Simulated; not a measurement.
# CaF2 (Fluorite): the effect of functional

Crystal: CaF2 (Fluorite).

```xyz
3
Lattice="0.0000 2.7127 2.7127 2.7127 0.0000 2.7127 2.7127 2.7127 0.0000" Properties=species:S:1:pos:R:3 pbc="T T T"
Ca    0.0000    0.0000    0.0000
F     4.0690    4.0690    4.0690
F     1.3563    1.3563    1.3563
```

The cell isn't the ideal one: volume scaled by 0.98.

Alike in all runs:

- Program: an electronic-structure code
- Task: single point
- Potentials or basis: all-electron LAPW, scalar-relativistic
- Basis error allowed: 0.002 eV/atom
- k mesh: 8 × 8 × 8
- Occupations: fermi-dirac, width 0.05 eV
- Spin: no spin polarisation

| functional | cutoff | gap on the mesh (eV) | pressure (GPa) |
| --- | --- | --- | --- |
| LDA | 242 eV (chosen from the basis error) | ? | ? |
| PBEsol | 243 eV (chosen from the basis error) | 7.22 | -0.2 |
| r2SCAN | 243 eV (chosen from the basis error) | 8.08 | 0.7 |

**Question.** What does the run with functional LDA give?

**Answer.** gap on the mesh 7.03 eV; pressure -4.9 GPa.

A k mesh can miss the band edges.

Runs at the PBE level aren't shown here.

Wall times with 3 atoms in the input: LDA single point, 2.8 s; PBEsol single point, 2.9 s; r2SCAN single point, 3.6 s. They ran on 2 threads of Arm Neoverse V2. Each time covers all that its run computed. The hosts were shared, and the program was a development build.
